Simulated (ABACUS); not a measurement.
Crystal: GeSe.

```
CELL_PARAMETERS angstrom
0.00000 2.80845 2.80845
2.80845 0.00000 2.80845
2.80845 2.80845 0.00000
ATOMIC_POSITIONS crystal
Se 0.50000 0.50000 0.50000
Ge 0.00000 0.00000 0.00000
```

Measurements of this composition are mostly on another form, of space group No. 62.

| Item | Value |
| --- | --- |
| Program | ABACUS 3.10.1 |
| Task | single point |
| Functional | PBE |
| Potentials or basis | PseudoDojo NC SR 0.4.1 PBE standard |
| Cutoff | 1361 eV |
| Density cutoff | 5442 eV |
| Basis | DZP LCAO (the cutoffs set its grid) |
| k mesh | 8 × 8 × 8 |
| Occupations | fermi-dirac, width 0.05 eV |
| Spin | no spin polarisation |

On this cell: pressure 2.2 GPa; largest force zero by symmetry; band gap on the k mesh 0.03 eV, direct.

The same run follows on a disturbed copy (atoms moved at random, drawn with an rms of 0.05 Å):

```
CELL_PARAMETERS angstrom
0.00000 2.80845 2.80845
2.80845 0.00000 2.80845
2.80845 2.80845 0.00000
ATOMIC_POSITIONS crystal
Se 0.50977 0.48119 0.50416
Ge 0.97946 0.01149 0.99643
```

**Question.** What changes?

**Answer.** The energy moves by -2.8 meV/atom; pressure 2.5 GPa; largest force 0.047 eV/Å; band gap on the k mesh 0.15 eV, direct.

Forces on the atoms (eV/Å):
```
Se  -0.023  0.041  0.000
Ge   0.023 -0.041  0.000
```

Stress tensor (GPa, compression positive):
```
 2.44 -0.21  0.00
-0.21  2.69  0.00
 0.00  0.00  2.30
```

The energy falls, though the first cell shows no forces: that form is unstable against this distortion, unless noise or another electronic state is at work.

Caveats: the atomic orbitals were generated for these runs and aren't a published set; the basis of atomic orbitals isn't converged, which shifts pressures, moduli and gaps.

A k mesh can miss the band edges.

Timing: of two timed runs behind this (PBE single point; inputs of 2 atoms), the shorter took 3.5 s of wall time and the longer 6.4 s, on 4 MPI ranks of AMD EPYC 7B13 (Zen 3). Launch command: `OMP_NUM_THREADS=1 mpirun -np 4 abacus > log`. The hosts were shared, so the times are rough.
